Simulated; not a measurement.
# A point defect in AlP

Method: DFT PBE, scalar-relativistic, plane waves, PAW. Settings: 420 eV cutoff, 3×3×3 k-mesh, Gaussian smearing of 0.01 eV, collinear spin in charge +1 alone.

Host crystal, relaxed:

```
Al P
1.0
     0.00000    2.75367    2.75367
     2.75367    0.00000    2.75367
     2.75367    2.75367    0.00000
Al P
1 1
Direct
  0.00000 0.00000 0.00000
  0.75000 0.75000 0.75000
```

Supercell of 32 atoms, rows in host cell vectors: 1 -3 1; -3 1 1; 1 1 -3. Atoms relax at the host's cell, keeping the symmetry that the supercell leaves at the site. The cell is small, so energies carry finite-size errors of tenths of an eV. The host's Kohn–Sham gap is 1.63 eV. Atoms are taken from and returned to the elements' standard states. Charged cells are corrected for image charges with the computed static dielectric tensor (mean 10.4) and aligned with the host's potential at far atoms (alignment terms reach 0.06 eV; the program doubts the alignment in some charges, where it is up to 0.06 eV). No band-filling term is added, and the Fermi level counts from the host's valence band top.

The defect is an interstitial at (0.250, 0.250, 0.250) of the host cell.

```json
{"charge": "+2", "E_f at the valence band top (eV)": "5.68", "over the neutral state (eV)": "-0.89", "moment (μB)": "0.00", "largest move (Å)": "0.04", "atoms near the site": "4 Al at 2.42 Å, 6 P at 2.73 Å"}
{"charge": "+1", "E_f at the valence band top (eV)": "5.82", "over the neutral state (eV)": "-0.74", "moment (μB)": "1.00", "largest move (Å)": "0.04", "atoms near the site": "4 Al at 2.35 Å, 6 P at 2.79 Å"}
{"charge": "0", "E_f at the valence band top (eV)": "6.57", "over the neutral state (eV)": "0.00", "moment (μB)": "0.00", "largest move (Å)": "0.13", "atoms near the site": "4 Al at 2.25 Å, 6 P at 2.83 Å"}
```

Among the charges computed the stable one is +2 at the valence band top, changing to +1 at 0.15 eV, changing to 0 at 0.74 eV. In charge +1, 0 the cell has partly filled bands: a level of the defect may be part filled, the carrier may sit in the host's bands, or levels may cross between the k points, so transitions that involve it are doubtful. Other sites of the defect weren't tried.

(1) Which element is it? Judge by the nearest distance in charge 0 and covalent radii.
A. Pb
B. Rb
C. Ti
D. V
E. C

## Answers

(1) E. The nearest neighbour is Al at 2.25 Å, and the summed covalent radii with Al are 1.97 Å for C, 2.67 Å for Pb, 3.41 Å for Rb, 2.81 Å for Ti, 2.74 Å for V, so C fits best. Bonds can miss such sums by a tenth of an ångström or more.

Cost: 7 of the runs behind this took 1.9 s to 1.9 min of wall time each (median 11 s), on 1 to 4 threads of Arm Neoverse V1 (where recorded). Of these: PBE single point (32 atoms), 11 s on 4 threads; PBE relaxation (3 runs, 33 atoms), 42 s to 1.9 min each on 4 threads. Launch command of the longest: `dft run input.yaml --threads 4 --pin off --max-ram 8192MiB --backend cpu --events-out ev --progress --plain --runs-dir out`. The times give a sense of scale, and aren't a controlled comparison. Some machines were shared, so the times are rough. The program was a development build.
